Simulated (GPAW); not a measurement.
InP:

```
In P
1.0
     4.16811    0.00000    0.00000
    -2.08406    3.60969    0.00000
     0.00000    0.00000    6.83999
In P
2 2
Direct
  0.33333 0.66667 0.00020
  0.66667 0.33333 0.50020
  0.33333 0.66667 0.37480
  0.66667 0.33333 0.87480
```

Measurements of this composition are mostly on another form, of space group No. 216.

Base run:

```yaml
Program: GPAW 26.7.0
Functional: r2SCAN
Potentials_or_basis: GPAW PAW data sets (gpaw-data 1.2.1)
Cutoff: 600 eV
Basis: pw
k_mesh: 6 × 6 × 3
Occupations: fermi-dirac, width 0.05 eV
Spin: no spin polarisation
```

Its results: band gap on the k mesh 1.08 eV, direct; pressure -0.1 GPa.

Question: The run is repeated on the same cell with these changes: functional from r2SCAN to PBEsol; potentials or basis from GPAW PAW data sets (gpaw-data 1.2.1) to PAW data sets generated in the run's folder for this functional. What comes out?

Answer: Band gap on the k mesh 0.55 eV, direct; pressure -1.1 GPa.

Caveats: spin-orbit coupling is left out, which moves the levels of the heavy elements; the PAW data sets were made with another functional, which shifts forces and pressure a little (some runs).

Wall time of the runs with 4 atoms in the input: PBEsol band structure, 3.5 min; r2SCAN band structure, 7.9 min. They ran on one thread of Intel Xeon Platinum 8375C (Ice Lake). This isn't a like-for-like benchmark. The hosts were shared with other jobs, which can slow a run.
